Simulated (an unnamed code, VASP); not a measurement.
**One calculation of SnS2, two programs**

The input INCAR:

```
PREC = Accurate ; ENCUT = 520
EDIFF = 1E-6 ; ISMEAR = 0
SIGMA = 0.1 ; LREAL = F
LASPH = T ; NELM = 100
ALGO = Fast ; ISIF = 2
LWAVE = F ; LCHARG = F
GGA = PE ; IVDW = 12
NBANDS = 35
```

Contents of KPOINTS:

```
Automatic mesh
0
Gamma
  6 6 2
```

File POSCAR:

```
SnS2
1.0
    3.6758468805      0.0000000000      0.0000000000
   -1.8379234402      3.1833767789      0.0000000000
    0.0000000000      0.0000000000     12.3389486200
Sn S
2 4
Direct
    0.3333333300      0.6666666700      0.6250100700
    0.6666666700      0.3333333300      0.1250100700
    0.6666666700      0.3333333300      0.7434041200
    0.3333333300      0.6666666700      0.2434041200
    0.0000000000      0.0000000000      0.0065878100
    0.0000000000      0.0000000000      0.5065878100
```

Input for the unnamed code:

```yaml
crystal:
  lattice:
    - [3.6758468805, 0.0, 0.0]
    - [-1.8379234402, 3.1833767789, 0.0]
    - [0.0, 0.0, 12.33894862]
  atoms:
    - { symbol: Sn, position: [0.33333333, 0.66666667, 0.62501007] }
    - { symbol: Sn, position: [0.66666667, 0.33333333, 0.12501007] }
    - { symbol: S, position: [0.66666667, 0.33333333, 0.74340412] }
    - { symbol: S, position: [0.33333333, 0.66666667, 0.24340412] }
    - { symbol: S, position: [0.0, 0.0, 0.00658781] }
    - { symbol: S, position: [0.0, 0.0, 0.50658781] }
basis:
  ecutwfc: 420
kpoints:
  mp_grid: { grid: [6, 6, 2] }
hamiltonian:
  xc: pbe
  dispersion: d3bj
scf:
  occupations: { method: gaussian, width: 0.1 }
output:
  forces: true
  stress: true
  eigenvalues: true
```

Measurements of this composition are mostly on another form, of space group No. 164.

Alike in both runs: task single point; functional PBE; dispersion D3(BJ); k mesh 6 × 6 × 2; occupations gaussian, width 0.1 eV; no spin polarisation.

```csv
,VASP,unnamed code
version,VASP 6.6.1,unnamed code
potentials or method,"VASP PAW PBE potentials, release 64 (Sn_d, S)","scalar-relativistic, plane waves, PAW"
plane-wave cutoff (eV),520,420
valence electrons in the cell,52,52
```

|  | VASP | unnamed code | unnamed code less VASP |
| --- | --- | --- | --- |
| gap on the k mesh at the Fermi level (eV) | 1.44 | 1.43 | -0.007 |
| least direct gap on the mesh (eV) | 1.63 | 1.63 | +0.001 |
| pressure (GPa) | 0.0 | 0.1 | +0.12 |
| largest component of the traceless stress (GPa) | 0.23 | 0.20 | -0.027 |
| rms of the force components (eV/Å) | 0.106 | 0.109 | +0.0030 |

Atom by atom the forces differ by 0.003 eV/Å (rms over components).

Caveats: spin-orbit coupling is left out, which moves the levels of the heavy elements. A k mesh can miss the band edges.

Time and hardware:

|  | unnamed code | VASP |
| --- | --- | --- |
| wall time | 1.7 s | not given |
| run on | 4 threads | 1 core |
| processor | Arm Neoverse V1 | Intel Xeon 6975P-C (Granite Rapids) |
| launch command | `dft run input.yaml --threads 4 --pin off --max-ram 5120MiB --backend cpu --events-out ev --progress --plain --runs-dir out` | `mpirun -np 1 vasp_std > vasp.out` |

Each run was timed once on a shared host, so it is rough. A time includes anything else that the run computed. The unnamed code was a development build. These times show the scale of the cost.
